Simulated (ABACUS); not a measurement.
**NbRu3 under changes of volume**

One of the cells (14.661 Å³/atom); the others are scaled copies at fixed shape and fractional positions:

```
Ru Nb
1.0
     3.88511    0.00000    0.00000
     0.00000    3.88511    0.00000
     0.00000    0.00000    3.88511
Ru Nb
3 1
Direct
  0.50000 0.00000 0.50000
  0.50000 0.50000 0.00000
  0.00000 0.50000 0.50000
  0.00000 0.00000 0.00000
```

The cell comes from a database or a generator and needn't be the stable form of this composition.

- Program: ABACUS 3.10.1
- Functional: PBE
- Potentials or basis: PseudoDojo NC SR 0.4.1 PBE standard
- Cutoff: 1143 eV
- Density cutoff: 4572 eV
- Basis: plane waves
- k mesh: 7 × 7 × 7
- Occupations: fermi-dirac, width 0.05 eV
- Spin: no spin polarisation

```csv
volume (Å³/atom),energy over the lowest point (meV/atom),pressure (GPa)
13.781,63.64,22.0
14.074,30.18,14.7
14.367,?,?
14.661,0.00,2.2
14.954,0.79,-3.0
15.247,10.71,-7.7
15.540,28.80,-11.9
```

Q: What does the run at 14.367 Å³/atom give?

A: Energy over the lowest point 9.40 meV/atom; pressure 8.1 GPa.

Worked out: A Birch-Murnaghan fit of order 3 (a polynomial in V^(-2/3)) to the other rows has its minimum at 14.78 Å³/atom with B0 = V·E''(V) = 268 GPa and B' = 4.5. It gives 9.42 meV/atom at 14.367 Å³/atom, against the run's 9.40, and -dE/dV = 8.1 GPa, against 8.1.

Energies are extrapolated to zero smearing.

Time and hardware: 7 timed runs behind this (PBE equation of state; inputs of 4 atoms) took 17 to 24 s of wall time each (median 21 s), on 4 MPI ranks of AMD EPYC 7R43 (Zen 3). Launch command: `OMP_NUM_THREADS=1 mpirun -np 4 abacus > log`. The hosts were shared with other jobs, which can slow a run.
